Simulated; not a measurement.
## PrS (Fm-3m): spin–orbit coupling, moments along [001]

Computed with DFT, PBE, PAW with the program's default frozen-core files, fully relativistic files with spin-orbit coupling.

Command: `dft run input.yaml --threads 2 --pin off --max-ram 4096MiB --backend cpu --events-out ev --progress --plain --runs-dir out`

```yaml
crystal:
  lattice:
    - [0.0, 2.8666, 2.8666]
    - [2.8666, 0.0, 2.8666]
    - [2.8666, 2.8666, 0.0]
  atoms:
    - { symbol: Pr, position: [0.0, 0.0, 0.0], spin: 2.2, spin_axis: [0.0, 0.0, 1.0] }
    - { symbol: S, position: [0.5, 0.5, 0.5] }
magnetization:
  noncollinear: true
  spin_orbit: true
kpoints:
  mp_grid: { grid: [11, 11, 11] }
scf:
  occupations: { method: fermi_dirac, width: 0.025 }
  convergence: { dr2_threshold: 1.0e-09 }
  max_iter: 120
hamiltonian:
  xc: pbe
  pseudopotentials: { kind: paw_fr }
output:
  eigenvalues: false
  hubbard: { sites: [{ species: Pr, l: f }] }
```

The program prints:

```
settings of this run that can trade accuracy for cost: output.eigenvalues: false. Do not mix this run's numbers with those of runs without the same settings; the input reference describes each key
Pr: projections on atomic orbitals take those of the free atom [Kr 4d10] 4f3 5s2 5p6 5d0 6s2, of charge +0.00 (hamiltonian.pseudopotentials.projection_atoms); the dataset's partial waves leave at most 1.5e-3 of an orbital's norm unspanned inside its sphere
band count auto-derived: 38 (N_el = 19.0; filled up to band 19; 28 by the electrons, moments and atoms)
Engine: dft
Pseudopotentials: kind: paw_fr
Pseudopotential: Pr, paw_fr, valence charge 13, recommended cutoff 420 eV (normal), Pr.paw#standard-fr
Pseudopotential: S, paw_fr, valence charge 6, recommended cutoff 420 eV (normal), S.paw#standard-fr
Functional definition: PBE
  parameter kappa = 0.804
  parameter beta = 0.06672455060314922
  exchange = pbe_x(kappa = kappa, mu = beta*pi^2/3)
  correlation = pbe_c(beta = beta)
Crystal: 2 atoms, lattice volume = 47.112 Å³
Basis set: ecut = 420 eV, 941 PW (Γ)
Bands: 38, of which v1, the nominal top of the filled ones, is band 19 counted from 1 (18 counted from 0)
Symmetry: 8 space group operations + 8 with time reversal
Magnetic group: BNS 139.537 (UNI 1197), of the structure as read, at distance tolerance 3.6e-5 Å
k-points: 126 of 1331 (time reversal used)
Projection manifold: j_resolved (fully-relativistic pseudo-atomic orbitals)
Non-local potential: Pr, projectors of the file, l = 0: 3, l = 1: 4, l = 2: 4, l = 3: 6
Non-local potential: S, projectors of the file, l = 0: 2, l = 1: 4, l = 2: 4
PAW form: soft (Blöchl's): semilocal exchange-correlation on the pseudo side does not see the compensation charge
PAW one-centre angular grid: Pr, 590 points (default); XC on 64 Gauss nodes
PAW one-centre angular grid: S, 110 points (default); XC on 64 Gauss nodes
Initial density: superposition of atomic densities (chi_scale 0.1, normalization cell, long waves kept (reshape's long-wave potential 0.00 eV rms))
Starting moments: Σ|m| = 2.2 μB on 1 of 2 sites
Initial wavefunctions: pseudopotential atomic-orbital guess
Functional: x = pbe(κ = 0.804, μ = 0.2195149727645171), c = pbe(β = 0.06672455060314922)
SCF iter   1: F=—  HF=-7848.008778 eV  |F-HF|=—  |Δ(HF+E_count)|=         —  Δρ=1.49e-1  dr2=6.53e-1  dr2_m=2.40e0  ethr=3.10e-3  |M|=2.14e0 ∫|m|=2.23e0 μB  |m|>n=0.0e0 m-floor=0.0e0 τ_xc=0.0e0 mc-row=0.0e0  β_m=0.30  ⟨swp⟩=5.9  Hψ=22793  notcnv=0  defer=13
Mixer restart at iter 1: flushing history
preconditioner: auto → Kerker (q_TF=auto, 2.345 Å⁻¹)  [metal: Δε(μ)=0.003 eV  Ē_g=10.417 eV  σ=0.025 eV  W_gap=0.03  n_scr=14 (ndim 8)  ℏωp=22.3 eV  f_vac=0.000  D(μ)=13.53/eV (n_scr^D=306)]
spin=Noncollinear: Kerker preconditioning applied to the charge; magnetization (m_x, m_y, m_z) channels mix plain (no charge-response kernel on spin).
SCF iter   2: F=—  HF=-7847.819962 eV  |F-HF|=—  |Δ(HF+E_count)|=   1.89e-1  Δρ=1.12e-1  dr2=3.38e-1  dr2_m=1.35e0  ethr=3.10e-3  |M|=2.19e0 ∫|m|=2.28e0 μB  |m|>n=0.0e0 m-floor=0.0e0 τ_xc=1.2e-3 mc-row=0.0e0  β_m=0.65  ⟨swp⟩=2.0  Hψ=6914  notcnv=0  defer=548
SCF iter   3: F=—  HF=-7847.367093 eV  |F-HF|=—  |Δ(HF+E_count)|=   4.53e-1  Δρ=7.46e-3  dr2=2.85e-2  dr2_m=3.11e-3  ethr=1.78e-3  |M|=2.32e0 ∫|m|=2.39e0 μB  |m|>n=0.0e0 m-floor=0.0e0 τ_xc=2.3e-3 mc-row=0.0e0  β_m=0.76  ⟨swp⟩=3.4  Hψ=9676  notcnv=0  defer=865
SCF iter   4: F=—  HF=-7847.303879 eV  |F-HF|=—  |Δ(HF+E_count)|=   6.32e-2  Δρ=3.61e-3  dr2=8.37e-3  dr2_m=6.03e-4  ethr=1.50e-4  |M|=2.34e0 ∫|m|=2.41e0 μB  |m|>n=0.0e0 m-floor=0.0e0 τ_xc=2.5e-3 mc-row=0.0e0  β_m=0.88  ⟨swp⟩=3.3  Hψ=10187  notcnv=0  defer=815
SCF iter   5: F=—  HF=-7847.278292 eV  |F-HF|=—  |Δ(HF+E_count)|=         —  Δρ=1.75e-2  dr2=2.31e-2  dr2_m=3.53e-2  ethr=4.41e-5  |M|=2.40e0 ∫|m|=2.48e0 μB  |m|>n=0.0e0 m-floor=0.0e0 τ_xc=2.8e-3 mc-row=0.0e0  β_m=0.88  ⟨swp⟩=3.0  Hψ=9742  notcnv=0  defer=815
Mixer restart at iter 5: flushing history
SCF iter   6: F=—  HF=-7847.404084 eV  |F-HF|=—  |Δ(HF+E_count)|=   1.26e-1  Δρ=4.70e-3  dr2=2.22e-3  dr2_m=3.23e-3  ethr=4.41e-5  |M|=2.37e0 ∫|m|=2.45e0 μB  |m|>n=0.0e0 m-floor=0.0e0 τ_xc=6.5e-3 mc-row=0.0e0  β_m=0.94  ⟨swp⟩=3.6  Hψ=11128  notcnv=0  defer=785
SCF iter   7: F=—  HF=-7847.417574 eV  |F-HF|=—  |Δ(HF+E_count)|=   1.35e-2  Δρ=2.52e-3  dr2=4.41e-4  dr2_m=9.23e-4  ethr=1.17e-5  |M|=2.34e0 ∫|m|=2.42e0 μB  |m|>n=0.0e0 m-floor=0.0e0 τ_xc=1.2e-2 mc-row=0.0e0  β_m=0.97  ⟨swp⟩=2.9  Hψ=9000  notcnv=0  defer=787
SCF iter   8: F=—  HF=-7847.419552 eV  |F-HF|=—  |Δ(HF+E_count)|=   1.98e-3  Δρ=1.80e-3  dr2=2.32e-4  dr2_m=3.91e-4  ethr=2.32e-6  |M|=2.31e0 ∫|m|=2.39e0 μB  |m|>n=0.0e0 m-floor=0.0e0 τ_xc=1.7e-2 mc-row=0.0e0  β_m=0.98  ⟨swp⟩=2.7  Hψ=9077  notcnv=0  defer=787
[...]
SCF 1 converged in 21 iterations: F = -7847.419540 eV  dr2 = 1.91e-11
  greatest PAW one-centre occupation: 0.987 electrons in one spin orbital (limit 2), on the Pr atom at site 0 (counted from 0), in its partial waves of l = 0
Symmetry: 4 space group operations + 4 with time reversal
k-points: 216 of 1331 (time reversal used)
Projection manifold: j_resolved (fully-relativistic pseudo-atomic orbitals)
[...]
iteration 5: the lowest order of the open f orbitals that was found in this iteration's bands is taken; the next order that was found lies 16 meV over it there
[...]
SCF iter   9: F=—  HF=-7847.437892 eV  |F-HF|=—  |Δ(HF+E_count)|=         —  Δρ=3.64e-4  dr2=5.28e-5  dr2_m=1.32e-5  ethr=1.04e-6  |M|=2.33e0 ∫|m|=2.41e0 μB  |m|>n=0.0e0 m-floor=0.0e0 τ_xc=1.8e-2 mc-row=0.0e0  β_m=0.91  ⟨swp⟩=2.0  Hψ=14879  notcnv=0  defer=1332
Mixer restart at iter 9: flushing history
SCF iter  10: F=—  HF=-7847.437935 eV  |F-HF|=—  |Δ(HF+E_count)|=   4.29e-5  Δρ=8.12e-4  dr2=2.69e-4  dr2_m=7.18e-5  ethr=2.78e-7  |M|=2.33e0 ∫|m|=2.41e0 μB  |m|>n=0.0e0 m-floor=0.0e0 τ_xc=1.8e-2 mc-row=0.0e0  β_m=0.42  ⟨swp⟩=2.0  Hψ=13677  notcnv=0  defer=1332  recentre
SCF iter  11: F=—  HF=-7847.437899 eV  |F-HF|=—  |Δ(HF+E_count)|=   3.57e-5  Δρ=2.38e-4  dr2=2.45e-5  dr2_m=4.78e-6  ethr=2.78e-7  |M|=2.33e0 ∫|m|=2.41e0 μB  |m|>n=0.0e0 m-floor=0.0e0 τ_xc=1.8e-2 mc-row=0.0e0  β_m=0.42  ⟨swp⟩=2.0  Hψ=13686  notcnv=0  defer=1332
SCF iter  12: F=—  HF=-7847.437905 eV  |F-HF|=—  |Δ(HF+E_count)|=   5.35e-6  Δρ=1.29e-4  dr2=3.13e-6  dr2_m=2.20e-6  ethr=1.29e-7  |M|=2.33e0 ∫|m|=2.41e0 μB  |m|>n=0.0e0 m-floor=0.0e0 τ_xc=1.8e-2 mc-row=0.0e0  β_m=0.80  ⟨swp⟩=2.1  Hψ=7922  notcnv=0  defer=1332
SCF iter  13: F=—  HF=-7847.437907 eV  |F-HF|=—  |Δ(HF+E_count)|=   2.16e-6  Δρ=7.23e-5  dr2=1.33e-6  dr2_m=5.18e-7  ethr=1.65e-8  |M|=2.33e0 ∫|m|=2.41e0 μB  |m|>n=0.0e0 m-floor=0.0e0 τ_xc=1.8e-2 mc-row=0.0e0  β_m=0.59  ⟨swp⟩=2.9  Hψ=10870  notcnv=0  defer=1332
SCF iter  14: F=—  HF=-7847.437907 eV  |F-HF|=—  |Δ(HF+E_count)|=   1.81e-7  Δρ=9.39e-6  dr2=1.29e-8  dr2_m=1.44e-8  ethr=7.01e-9  |M|=2.33e0 ∫|m|=2.41e0 μB  |m|>n=0.0e0 m-floor=0.0e0 τ_xc=1.8e-2 mc-row=0.0e0  β_m=0.80  ⟨swp⟩=1.9  Hψ=7318  notcnv=0  defer=1332
SCF iter  15: F=—  HF=-7847.437907 eV  |F-HF|=—  |Δ(HF+E_count)|=   8.41e-8  Δρ=1.67e-5  dr2=6.77e-8  dr2_m=3.18e-8  ethr=6.78e-11  |M|=2.33e0 ∫|m|=2.41e0 μB  |m|>n=0.0e0 m-floor=0.0e0 τ_xc=1.8e-2 mc-row=0.0e0  β_m=0.80  ⟨swp⟩=2.0  Hψ=11094  notcnv=0  defer=1332
SCF iter  16: F=—  HF=-7847.437907 eV  |F-HF|=—  |Δ(HF+E_count)|=   4.19e-8  Δρ=6.98e-6  dr2=7.26e-9  dr2_m=5.19e-9  ethr=6.78e-11  |M|=2.33e0 ∫|m|=2.41e0 μB  |m|>n=0.0e0 m-floor=0.0e0 τ_xc=1.8e-2 mc-row=0.0e0  β_m=0.70  ⟨swp⟩=2.0  Hψ=11098  notcnv=0  defer=1332
SCF iter  17: F=—  HF=-7847.437907 eV  |F-HF|=—  |Δ(HF+E_count)|=   1.91e-8  Δρ=5.38e-6  dr2=8.57e-9  dr2_m=2.46e-9  ethr=3.82e-11  |M|=2.33e0 ∫|m|=2.41e0 μB  |m|>n=0.0e0 m-floor=0.0e0 τ_xc=1.8e-2 mc-row=0.0e0  β_m=0.85  ⟨swp⟩=2.0  Hψ=11087  notcnv=0  defer=1332
SCF iter  18: F=—  HF=-7847.437907 eV  |F-HF|=—  |Δ(HF+E_count)|=   6.81e-9  Δρ=1.96e-6  dr2=8.78e-10  dr2_m=4.49e-10  ethr=5.26e-12  |M|=2.33e0 ∫|m|=2.41e0 μB  |m|>n=0.0e0 m-floor=0.0e0 τ_xc=1.8e-2 mc-row=0.0e0  β_m=0.92  ⟨swp⟩=1.0  Hψ=19956  notcnv=0
SCF iter  19: F=-7847.437907 eV  HF=-7847.437907 eV  |F-HF|=3.46e-11  |Δ(HF+E_count)|=  7.69e-10  Δρ=4.04e-7  dr2=1.84e-11  dr2_m=2.68e-11  ethr=4.62e-12  |M|=2.33e0 ∫|m|=2.41e0 μB  |m|>n=0.0e0 m-floor=0.0e0 τ_xc=1.8e-2 mc-row=0.0e0  ⟨swp⟩=2.0  Hψ=13247  notcnv=0
SCF 2 converged in 19 iterations: F = -7847.437907 eV  dr2 = 1.84e-11
  greatest PAW one-centre occupation: 0.988 electrons in one spin orbital (limit 2), on the Pr atom at site 0 (counted from 0), in its partial waves of l = 0
SCF converged after 19 iterations
Magnetization: |M| = 2.3295 μB,  M = (-0.0000, +0.0000, +2.3295) μB
Absolute magnetization: 2.4323 μB (∫|m|, with the PAW one-centre terms)
  site 0: m = (-0.0000, -0.0000, +2.0758) μB, |m| = 2.0758 μB  (R = 1.18 Å)
  site 1: m = (-0.0000, +0.0000, -0.0257) μB, |m| = 0.0257 μB  (R = 1.18 Å)
Free energy (F): -7847.437907 eV
Harris-Foulkes:  -7847.437907 eV  (|F-HF|=3.46e-11)
Internal energy: -7847.423880 eV  (E = F + TS)
E sigma→0 (E₀):  -7847.430893 eV
Entropy (-TS):   -0.014027 eV (-7.013 meV/atom)
Fermi energy:    12.427820 eV
--- Per-component energies (eV) ---
  E_band       = 5.186476
  E_kinetic    = 450.154718
  E_local      = -654.591557  (includes V_loc(G=0)·N_el)
  E_nonlocal   = 97.065483
  E_hartree    = 228.028770
  E_xc         = -320.785619
  E_vxc        = -333.060984  (∫ρ·V_xc dr)
  E_paw        = -6253.475881  (= ΣΔE_a)
  E_vpaw       = -10.438805  (= ΣTr[D̂ρ^β])
  E_aug_tail   = 0.000002  (compensation charges beyond the density's cutoff)
  E_ewald      = -1393.819796
  E_smearing   = -0.014027  (= −TS)
  E_closure    = 0.000000  (closes the sum)
  Σ components = -7847.437907   (vs F -7847.437907, Δ=0.00e0)
--- Occupation matrices: 1 shell (Löwdin-built; ε = 2.00e-2, provisional) ---
  Pr0 f_4F: site group Oh (m-3m)
  Pr0 f_4F spinor Tr n = 2.5285  λ = 0.010 0.012 0.012 0.012 0.027 0.028 0.028 0.049 0.050 0.057 0.065 0.692 0.739 0.748  [7× xz2 0.15 (T2u 0.43) G3/2u(0.56) | 4× xyz 0.24 (T1u 0.50) G3/2u(0.52) | y(3x2-y2) 0.85 (T2u 0.64) G3/2u(0.63) | 2× xz2 0.48 (T2u 0.64) G3/2u(0.69)]
  Tr n, λ and their labels are of the run-group-symmetrised matrices; stabiliser: 8 of 96 elements of G0×{1,Θ} (closed), max defect 3.6e-16 at τ = 4.2e-3
settings of this run that can trade accuracy for cost: output.eigenvalues: false. Do not mix this run's numbers with those of runs without the same settings; the input reference describes each key
```

Site moments (μB): Pr1 (0.00, 0.00, 2.08); S2 (0.00, 0.00, -0.03). Cell moment 2.33 μB.

Without U a semilocal functional puts the f levels too near the Fermi level, which can change moments and the order of magnetic states; site and cell moments are spin moments. With open f shells a run can end in a state that isn't the lowest. The state reached may lie above the lowest one, so it isn't offered as the ground state. None of this fixes the real material's magnetic order: only patterns that fit the cell were computed, at zero temperature, with a functional that can overstate moments.

It took 3.5 min on 2 threads of Arm Neoverse V2 (shared host), peak memory 0.98 GiB.
